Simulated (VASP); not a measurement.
# ZnSiP₂: convergence, self-consistent run

ZnSiP₂, C2 (no. 5), 8 atoms in the cell. LDA; PAW potentials Zn, P, Si (LDA set). VASP 6.6.1. The cell is changed on purpose: last atom moved by 0.05 Å along z, cell strained by -1.0% along z.

Wanted: energy within 0.5 meV/atom.

What the run is for: energy.

POSCAR:
```
ZnSiP2
1.0
   -2.6867032364      2.6867032364      5.1777303255
    2.6867032364     -2.6867032364      5.1777303255
    2.6867032364      2.6867032364     -5.1777303255
Zn P Si
2 4 2
Direct
    0.7500000000      0.2500000000      0.5000000000
    0.0000000000      0.0000000000      0.0000000000
    0.1423012000      0.6250000000      0.0173012000
    0.6076988000      0.1250000000      0.9826988000
    0.8750000000      0.8576988000      0.4826988000
    0.3750000000      0.3923012000      0.5173012000
    0.2500000000      0.7500000000      0.5000000000
    0.5047800900      0.5047800900      0.0000000000
```

The series start from Plane-wave cutoff (eV): 360; k-point mesh: 6 × 6 × 6; Precision mode (PREC): Accurate; Electronic threshold (eV): 1e-6; Bands in all (NBANDS): 42; Electronic algorithm: ALGO=Normal; Placing of the Fermi level (EFERMI): EFERMI=MIDGAP; Delay and inner steps: defaults. Each series keeps the choices made before it, and each single choice may use up half of a tolerance.

## Plane-wave cutoff (eV)

| Plane-wave cutoff (eV) | Energy less reference (meV/atom) | SCF iterations |
|---|---|---|
| 220 | 60.41 | 13 |
| 280 | 6.97 | 14 |
| 320 | 1.68 | 14 |
| 360 | 0.66 | 14 |
| 410 | 0.35 | 14 |
| 480 | 0.22 | 14 |
| 580 | 0.07 | 14 |
| 720 (reference) | 0.00 | 14 |

## k-point mesh

| k-point mesh | Energy less reference (meV/atom) | SCF iterations |
|---|---|---|
| 2 × 2 × 2 | 41.34 | 14 |
| 3 × 3 × 3 | 5.41 | 14 |
| 4 × 4 × 4 | 0.64 | 14 |
| 5 × 5 × 5 | 0.14 | 14 |
| 6 × 6 × 6 | 0.04 | 14 |
| 7 × 7 × 7 | 0.01 | 14 |
| 9 × 9 × 9 (reference) | 0.00 | 14 |

## Precision mode (PREC)

| Precision mode (PREC) | Energy less reference (meV/atom) | SCF iterations | Time (s) |
|---|---|---|---|
| SingleN | -0.39 | 14 | 14 |
| Normal | -0.01 | 14 | 14 |
| Accurate (reference) | 0.00 | 14 | 28 |

## Electronic threshold (eV)

| Electronic threshold (eV) | Energy less reference (meV/atom) | SCF iterations | Time (s) |
|---|---|---|---|
| 0.001 | 0.00 | 10 | 9.7 |
| 0.0001 | 0.00 | 11 | 11 |
| 1e-5 | 0.00 | 12 | 12 |
| 1e-6 | 0.00 | 14 | 14 |
| 1e-7 | 0.00 | 15 | 15 |
| 1e-8 (reference) | 0.00 | 17 | 17 |

## Bands in all (NBANDS)

| Bands in all (NBANDS) | Energy less reference (meV/atom) | SCF iterations | Time (s) |
|---|---|---|---|
| 27 | 0.01 | 10 | 7.4 |
| 28 | 0.01 | 10 | 7.5 |
| 30 | 0.01 | 10 | 7.9 |
| 33 | 0.01 | 10 | 8.5 |
| 42 | 0.00 | 10 | 9.7 |
| 58 (reference) | 0.00 | 10 | 14 |

## Electronic algorithm

| Electronic algorithm | Energy less reference (meV/atom) | SCF iterations | Time (s) |
|---|---|---|---|
| ALGO=Normal | 0.00 | 10 | 7.4 |
| ALGO=Fast | 0.00 | 13 | 8.7 |
| ALGO=VeryFast | 9.89 | 18 | 10 |
| ALGO=All ISEARCH=1 | 0.01 | 13 | 7.7 |
| ALGO=All ISEARCH=0 | 0.01 | 13 | 8.4 |
| ALGO=Damped TIME=0.4 | 0.07 | 24 | 13 |
| ALGO=Damped TIME=0.1 | 0.09 | 41 | 17 |
| ALGO=Old Fast | 0.00 | 10 | 7.8 |

## Placing of the Fermi level (EFERMI)

| Placing of the Fermi level (EFERMI) | Energy less reference (meV/atom) | SCF iterations | Time (s) |
|---|---|---|---|
| EFERMI=MIDGAP | 0.00 | 10 | 7.4 |
| EFERMI=LEGACY | 0.00 | 10 | 8.0 |

## Delay and inner steps

| Delay and inner steps | Energy less reference (meV/atom) | SCF iterations | Time (s) |
|---|---|---|---|
| defaults | 0.00 | 10 | 7.4 |
| NELMDL=-2 | -0.01 | 9 | 7.5 |
| NELMDL=-8 | 0.00 | 13 | 8.7 |
| NELMDL=-12 | 0.00 | 17 | 8.7 |
| NRMM=2 | 0.00 | 11 | 6.5 |
| NRMM=6 | 0.00 | 10 | 6.6 |
| WEIMIN=0.001 | 0.00 | 10 | 6.4 |

## Question

The rows run from the loosest to the tightest (no order: electronic algorithm, placing of the Fermi level, delay and inner steps). For each series: choose the loosest value from which every tighter one stays within half of the tolerance; where there is no order, keep the first row unless others stay within half of the tolerance and take at least 30 % less time, and then take the fastest.

## Answer

- Plane-wave cutoff (eV): 480
- k-point mesh: 5 × 5 × 5
- Precision mode (PREC): Normal
- Electronic threshold (eV): 0.001
- Bands in all (NBANDS): 27
- Electronic algorithm: ALGO=Normal
- Placing of the Fermi level (EFERMI): EFERMI=MIDGAP
- Delay and inner steps: defaults

- Electronic algorithm: all of these runs have EDIFF = 0.001, as chosen above, so part of the differences may be unfinished self-consistency or another electronic state.

## All choices together

| Input | Energy less reference (meV/atom) |
|---|---|
| the program's defaults (naive) | 8.46 |
| chosen settings | 0.35 |
| reference settings throughout | 0.00 |

The tolerance is met.

## The input

INCAR:
```
SYSTEM = ZnSiP2
GGA = CA
ISMEAR = 0
SIGMA = 0.03
LWAVE = .FALSE.
LCHARG = .FALSE.
ISIF = 2
PREC = Normal
LASPH = .TRUE.
LREAL = .FALSE.
ALGO = Normal
EDIFF = 0.001
NELM = 120
GGA_COMPAT = .FALSE.
ENCUT = 480
EFERMI = MIDGAP
KPAR = 8
NBANDS = 27
```

KPOINTS:
```
Automatic mesh
0
Gamma
  5 5 5
  0 0 0
```

Commands:
```
cat potpaw_LDA.64/Zn/POTCAR potpaw_LDA.64/P/POTCAR potpaw_LDA.64/Si/POTCAR > POTCAR
mpirun -np 8 vasp_std > vasp.out
```

The chosen input took VASP 6.6.1 7.4 s on 8 cores (AMD EPYC 9R45 (Zen 5)), a shared host.

## An input that fails: damping step far too long

The electronic loop stops at its limit of 79 steps.

Changes against the starting input:
```
- ALGO = Normal
- NELM = 120
+ ALGO = Damped
+ NELM = 79
+ TIME = 4.0
```
